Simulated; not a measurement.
**Li4H3ClO3 — quadrupolar parameters**

The cell is a Materials Project structure (computed, not necessarily an observed phase), atoms as given.

Space group P2_1/m (No. 11); a = 5.5116, b = 7.5525, c = 6.3384 Å, β = 94.38°.

```csv
site,Wyckoff,site symmetry,x,y,z
Li1,2e,m,0.9281,0.7500,0.0822
Li3,2e,m,0.6095,0.7500,0.3317
Li5,4f,1,0.3533,0.5155,0.1431
H9,2e,m,0.1786,0.7500,0.3810
H11,4f,1,0.1917,0.5358,0.7716
Cl,2e,m,0.8218,0.7500,0.6824
O17,2e,m,0.2517,0.7500,0.2459
O19,4f,1,0.7106,0.5549,0.1530
```

One atom of each set is listed.

Computed with an electronic-structure code: DFT, PBE, plane waves and PAW, scalar-relativistic, 420 eV cutoff, Γ-centred 4×3×4 k-points, Fermi–Dirac smearing 0.02 eV.

C_Q = eQV_zz/h, which is 24.18 MHz for Q = 1 b and V_zz = 10²¹ V/m²; η = (V_xx − V_yy)/V_zz.

⁶Li: I = 1, Q = -0.8080 mb; ²H: I = 1, Q = 2.858 mb; ³⁵Cl: I = 3/2, Q = -81.12 mb; 17O: I = 5/2, Q = -25.58 mb. Quadrupole moments are those of Pyykkö's year-2017 table.

Q: Which values are expected at the nuclei?

A: 

```tsv
site	atoms	first shell	V_zz (10²¹ V/m²)	η	C_Q (MHz)
Li1	2	3 O at 1.97–1.99 Å, 1 Cl at 2.56 Å; also 3 Li at 2.45–2.85 Å	0.22	0.26	-0.004
Li3	2	3 O at 1.97–2.01 Å, 1 Cl at 2.43 Å; also 3 Li at 2.45–2.51 Å	0.098	0.29	-0.002
Li5	4	3 O at 1.96–1.99 Å, 1 Cl at 2.52 Å; also 2 Li at 2.51–2.53 Å	0.19	0.72	-0.004
H9	2	1 O at 0.97 Å	4.29	0.02	0.296
H11	4	1 O at 0.97 Å	4.25	0.00	0.294
Cl	2	4 Li at 2.43–2.56 Å; also 2 H at 2.63 Å	1.61	0.26	-3.16
O17	2	1 H at 0.97 Å, 4 Li at 1.98–2.01 Å	13.13	0.05	-8.12
O19	4	1 H at 0.97 Å, 4 Li at 1.96–1.99 Å	12.82	0.07	-7.93
```

At H9 and H11 V_zz points along its bond to O (within 1°) in each case. At O17 and O19 V_zz points along its shortest bond, to H (within 2°) in each case. At Cl V_zz points along its shortest bond, to Li (within 9°).

With these PAW files V_zz is typically within 2 to 3 % of all-electron values, but misses above 10 % occur on Li.

Time and hardware: the run behind this (22 atoms in its input) took 34 s of wall time on one thread of Arm Neoverse V1. Command: `dft run input.yaml --threads 1 --pin off --max-ram 2560MiB --backend cpu --events-out ev --progress --plain --runs-dir out`. The host was shared, and the program was a development build.
